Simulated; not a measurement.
NiO2, 3 atoms in the cell. Symmetry: R-3m, No. 166, trigonal system. Conventional cell: a = 2.804 Å, b = 2.804 Å, c = 20.923 Å, α = 90.00°, β = 90.00°, γ = 120.00°. Around Ni (site symmetry -3m) lie 6 O at 1.88 Å. Around O (site symmetry 3m) lie 3 Ni at 1.88 Å. The cell comes from a database or a generator and needn't be the stable form of this composition.

```yaml
Program: an electronic-structure code
Task: single point
Functional: PBE
Potentials_or_basis: built-in PAW
Cutoff: "420 eV (not typed: the program's choice for these potentials)"
k_mesh: 11 × 11 × 11
Occupations: gaussian, width 0.024 eV
Spin: collinear spin, ferromagnetic start
Starting_moments: "[1.0, 0.0, 0.0] μB"
```

Potentials or basis: built-in PAW.

Launch:

```sh
$ dft run input.yaml --threads 2 --pin off --max-ram 5632MiB --backend cpu --events-out ev --progress --plain --runs-dir out
```

Hardware: 2 threads of Intel(R) Xeon(R) Processor @ 2.50GHz (Skylake/Cascade Lake) (shared host).

**Question.** How long does it take, and how much memory?

**Answer.** It took 34 s on 2 threads of Intel(R) Xeon(R) Processor @ 2.50GHz (Skylake/Cascade Lake) (shared host), peak memory 0.51 GiB. Counts: scf iterations 14, plane waves 941, k points 146, bands 20.
